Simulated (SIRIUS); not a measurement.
Crystal: ZrO2.

```xyz
3
Lattice="0.0000 2.5451 2.5451 2.5451 0.0000 2.5451 2.5451 2.5451 0.0000" Properties=species:S:1:pos:R:3 pbc="T T T"
Zr    0.0000    0.0000    0.0000
O     3.8176    3.8176    3.8176
O     1.2725    1.2725    1.2725
```

Measurements of this composition are mostly on another form, of space group No. 14.

- Program: SIRIUS 7.12.0
- Task: single point
- Functional: PBEsol
- Potentials or basis: PseudoDojo 0.4.1 PBEsol standard (scalar relativistic)
- Cutoff: 1152 eV
- Density cutoff: 4606 eV
- k mesh: 9 × 9 × 9
- Occupations: fermi-dirac, width 0.05 eV
- Spin: no spin polarisation

On this cell: pressure -4.1 GPa; largest force zero by symmetry; band gap on the k mesh 3.34 eV.

The same run follows on a disturbed copy (atoms moved at random, drawn with an rms of 0.05 Å):

```
Zr O
1.0
     0.00000    2.54507    2.54507
     2.54507    0.00000    2.54507
     2.54507    2.54507    0.00000
Zr O
1 2
Direct
  0.98815 0.99609 0.01853
  0.75562 0.75533 0.73416
  0.25432 0.26090 0.23340
```

Q: What does the disturbed cell give?

A: The energy moves by +8.9 meV/atom; pressure -3.0 GPa; largest force 0.517 eV/Å; band gap on the k mesh 3.42 eV.

Forces on the atoms (eV/Å):
```
Zr  -0.272 -0.235  0.372
O    0.314  0.154 -0.141
O   -0.042  0.081 -0.230
```

Stress tensor (GPa, compression positive):
```
-2.97  0.08 -0.48
 0.08 -2.97 -0.88
-0.48 -0.88 -3.00
```

Caveats: an odd mesh through Γ misses points on the zone boundary, where band edges often lie.

Cost: of two timed runs behind this (PBEsol single point; inputs of 3 atoms), the shorter needed 23 s of wall time and the longer 3.8 min, on one thread of AMD EPYC 9R45 (Zen 5). The hosts were shared with other jobs, which can slow a run.
